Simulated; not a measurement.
Set up this calculation, as the native input.

```yaml
Task: relaxation of cell and atoms
Functional: r2SCAN
Potentials_or_basis: all-electron LAPW, scalar-relativistic
Basis_error_allowed: 0.001 eV/atom
k_mesh: 12 × 12 × 12
Occupations: gaussian, width 0.15 eV
Spin: collinear spin, program default start, total moment locked
Fixed_moment: 0 μB
```

The system is Rh.

```
Rh
1.0
     0.00000    1.94717    1.94717
     1.94717    0.00000    1.94717
     1.94717    1.94717    0.00000
Rh
1
Direct
  0.00000 0.00000 0.00000
```

The cell isn't the ideal one: volume scaled by 1.08.

The input as run:

input.yaml

```yaml
crystal:
  lattice:
    - [0.0, 1.9471667102, 1.9471667102]
    - [1.9471667102, 0.0, 1.9471667102]
    - [1.9471667102, 1.9471667102, 0.0]
  atoms:
    - { symbol: Rh, position_ang: [0.0, 0.0, 0.0] }
kpoints:
  mp_grid: { grid: [12, 12, 12] }
scf:
  occupations: { method: gaussian, width: 0.15 }
hamiltonian:
  xc: r2scan
  pseudopotentials: { kind: all_electron, lapw: { basis_error: 0.001 } }
magnetization:
  spin_polarized: true
  initial_magnetization: 0.0
  spin_locking: { lock_magnetization: hard }
output:
  forces: true
  stress: true
relax:
  f_tol: 0.01
  max_steps: 60
  cell: {}
```

Potentials or basis: all-electron LAPW, scalar-relativistic.

The run is started by

```bash
$ dft run input.yaml --threads 1 --pin off --max-ram 2560MiB --backend cpu --events-out ev --progress --plain --runs-dir out
```

Results of the run:

| Quantity | Value |
| --- | --- |
| Relaxed volume | 13.72 Å³/atom |
| Relaxed cell | a = 2.687 Å, b = 2.687 Å, c = 2.687 Å, α = 60.00°, β = 60.00°, γ = 60.00° |
| Space group after relaxing (to 0.05 Å) | Fm-3m (No. 225) |
| Energy gained by relaxing | 60.5 meV/atom |
| Ionic steps | 5 |
| Absolute moment | 0.00 μB per cell |

Caveat: the total moment is fixed, so each spin has its own Fermi level.

It took 39 s on 1 thread of AMD EPYC 7R13 Processor (Zen 3), with other jobs on the host, peak memory 0.44 GiB.
